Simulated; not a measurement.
## CsCl: stationary points along a deformation path

Method: DFT PBEsol, scalar-relativistic, plane waves, PAW. The runs took a 420 eV cutoff, a Γ-centred 6×6×6 mesh and Gaussian smearing (0.05 eV). No spin polarisation. Energies are free energies at this smearing, counted from the undisturbed cell; pressure is positive in compression.

Zero of the scan (as given, not relaxed at this level; it stands at -0.7 GPa; this rock-salt form isn't the usual structure):

```yaml
crystal:
  lattice:
    - [0.00000, 3.51000, 3.51000]
    - [3.51000, 0.00000, 3.51000]
    - [3.51000, 3.51000, 0.00000]
  atoms:
    - { symbol: Cs, position: [0.00000, 0.00000, 0.00000] }
    - { symbol: Cl, position: [0.50000, 0.50000, 0.50000] }
```

At fixed volume and fractional coordinates, lengths along (0.577, 0.577, 0.577) are scaled against those across it; ρ is that ratio over its starting value. V = 43.244 Å³/atom. Δσ is the stress along the axis less the mean stress across it (compression positive).

| ρ | ΔE (meV/atom) | Δσ (GPa) | space group |
| --- | --- | --- | --- |
| 0.500 | 100.5 | 0.00 | Pm-3m |
| 0.600 | 88.4 | 0.80 | R-3m |
| 0.710 | 55.4 | 1.27 | R-3m |
| 0.850 | 16.4 | 0.99 | R-3m |
| 0.930 | 3.7 | 0.54 | R-3m |
| 1.000 | 0.0 | 0.00 | Fm-3m |
| 1.080 | 5.0 | -0.76 | R-3m |
| 1.200 | 32.4 | -2.21 | R-3m |
| 1.410 | 142.0 | -5.60 | R-3m |
| 1.700 | 423.0 | -11.42 | R-3m |
| 2.000 | 847.0 | -17.70 | R-3m |

Problem. How does the stress give the slope of the energy, and where is the energy stationary?

Solution. Along the path d ln(length) is 2/3 d ln ρ on the axis and −1/3 d ln ρ across it, so dE/d ln ρ = −(2/3) V Δσ: the energy falls with ρ where Δσ is positive. Δσ vanishes or changes sign at ρ = 0.500 (Pm-3m, an end of the scan), at 100.5 meV/atom; at ρ = 1.000 (Fm-3m), a minimum at 0.0 meV/atom. Pairs of stationary points between two samples would go unseen, and could change a minimum read from distant neighbours into a maximum. At ρ = 0.500, 1.000 the cell is cubic, where symmetry alone makes the stress isotropic and the slope zero.

Problem. Which shear constant sets the curvature at ρ = 1?

Solution. For a cubic crystal E/V = (2/3) C (ln ρ)² with C = C44, so Δσ = −2C ln ρ. The parabola of Δσ against ln ρ through ρ = 0.930, 1 and 1.080 gives C ≈ 4.3 GPa with the ions clamped, rough because the steps are large. It is the stress–strain coefficient at this cell's pressure of -0.7 GPa, not the zero-pressure constant.

Run times: 11 of the runs behind this (PBEsol single point; inputs of 2 atoms) needed 1 to 1.6 s of wall time each (median 1.5 s), on one thread (processor not recorded). The program was a development build.
